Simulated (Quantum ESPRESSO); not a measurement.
The system is TaP.

```
Ta P
1.0
    -1.66250    1.66250    5.70070
     1.66250   -1.66250    5.70070
     1.66250    1.66250   -5.70070
Ta P
2 2
Direct
  0.74958 0.74958 0.00000
  0.49958 0.99958 0.50000
  0.16642 0.16642 0.00000
  0.91642 0.41642 0.50000
```

The cell is a database's computed one.

Base run:

- Program: Quantum ESPRESSO 7.5
- Functional: LDA
- Potentials or basis: GBRV 1.5 LDA
- Cutoff: 762 eV
- Density cutoff: 6095 eV
- k mesh: 11 × 11 × 11
- Occupations: fermi-dirac, width 0.05 eV
- Spin: no spin polarisation

Its results: band gap on the k mesh none (metal or under the smearing width); pressure -7.8 GPa; largest force 0.012 eV/Å.

Question: The run is repeated on the same cell with these changes: functional from LDA to PBEsol; potentials or basis from GBRV 1.5 LDA to GBRV 1.5 PBEsol. What comes out?

Answer: Band gap on the k mesh none (metal or under the smearing width); pressure -4.2 GPa; largest force 0.013 eV/Å.

Caveats: spin-orbit coupling is left out, which moves the levels of the heavy elements; some levels on the path didn't converge (some runs).

Wall-clock times with 4 atoms in the input: PBEsol band structure, 3.9 min; LDA band structure, 4 min. They ran on 2 MPI ranks of Intel Xeon 6975P-C (Granite Rapids). Each time covers all that its run computed. The hosts were shared, so the times are rough.
